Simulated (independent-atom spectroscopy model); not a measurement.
Ba₃In₂O₆: electron mean free paths

Material: Ba₃In₂O₆, density 6.427 g/cm³ (from a cell in the Crystallography Open Database). Calculated: TPP-2M for λ, Dirac partial waves of free atoms for elastic scattering, and the effective attenuation length L = λ(1 − 0.738 ω), ω being the single-scattering albedo. The TPP-2M gap parameter is set to 0, which shortens the paths if the solid is an insulator. Both formulas are extrapolated above 2 keV.

TPP-2M valence count per formula unit: 48; free-electron plasmon energy 18.6 eV.

```
energy (eV)  inelastic λ (nm)  elastic (nm)  transport (nm)  albedo  attenuation length (nm)
        200             0.680         0.410            1.37   0.332                    0.513
        500              1.20         0.637            2.73   0.306                    0.932
       1000              1.99         0.929            5.67   0.260                     1.61
       1400              2.58          1.13            8.53   0.232                     2.14
       2270              3.78          1.50            15.9   0.192                     3.25
       2670              4.31          1.65            19.9   0.178                     3.74
       5000              7.20          2.43            48.0   0.130                     6.51
      10000              12.9          3.83             135   0.087                     12.1
```
